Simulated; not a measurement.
## IrO$_{2}$: stiffness from a series of strains

```xyz
6
Lattice="4.4990 0.0000 0.0000 0.0000 4.4990 0.0000 0.0000 0.0000 3.1460" Properties=species:S:1:pos:R:3 pbc="T T T"
Ir    0.0000    0.0000    0.0000
Ir    2.2495    2.2495    1.5730
O     1.3992    1.3992    0.0000
O     0.8503    3.6487    1.5730
O     3.0998    3.0998    0.0000
O     3.6487    0.8503    1.5730
```

Atom numbers follow the list: Ir1, Ir2, O3, O4, O5, O6.

Conventional cell: a = 4.499 Å, b = 4.499 Å, c = 3.146 Å, α = 90.00°, β = 90.00°, γ = 90.00°. Ir (atom 1) has 6 O at 1.98 Å as nearest neighbours. O (atom 3) is surrounded by 3 Ir at 1.98 Å.

The cell comes from COD entry 1538153, which wasn't checked; take it as a given geometry. It is an old determination, and later ones may differ.

No spin–orbit coupling, which matters for the heavy atoms here.

Method: DFT, PBE, all-electron LAPW, scalar-relativistic.

The runs use a Γ-centred 8×8×11 k mesh, Fermi–Dirac smearing of 0.05 eV, basis error target 0.5 meV/atom, no spin polarisation.

The strain is applied along the Cartesian axes of the cell as listed (the other components stay zero). Fractional coordinates are held (clamped ions).

σ is the change of stress from the unstrained cell, whose pressure is 7.92 GPa (positive in compression); in σ tension is positive, so slopes are stress–strain coefficients at that pressure. In a metal the k mesh adds noise.

Only quantities that a quadratic follows smoothly over the whole series are listed; rougher ones are left out.

```
    εzz  σzz (GPa)  σxx (GPa)
-0.0300     -26.37      -6.80
-0.0100      -8.23      -2.05
 0.0000       0.00       0.00
 0.0100       7.69       1.85
 0.0200      14.86       3.53
 0.0300      21.54       5.04
```

Question: Fit the series and read off the stiffness at zero strain.

Answer: Least-squares fits y = p0 + p1 x + p2 x² to the rows give σzz (GPa): p1 = 798, p2 = -2700; σxx (GPa): p1 = 197, p2 = -980. So C33 = 798 GPa and C13 = 197 GPa, for these axes.

Question: One run, at εzz = -0.0200, is withheld. Predict its row.

Answer: The fits give -17.04, -4.33; the run gave -17.01, -4.31.

Run times: 7 timed runs behind this (inputs of 6 atoms) took 79 s to 2.3 min of wall time each (median 83 s), on 2 threads of various Intel Xeon processors. Launch command: `dft run input.yaml --threads 2 --pin off --max-ram 6144MiB --backend cpu --events-out ev --progress --plain --runs-dir out`. The hosts were shared, and the program was a development build.
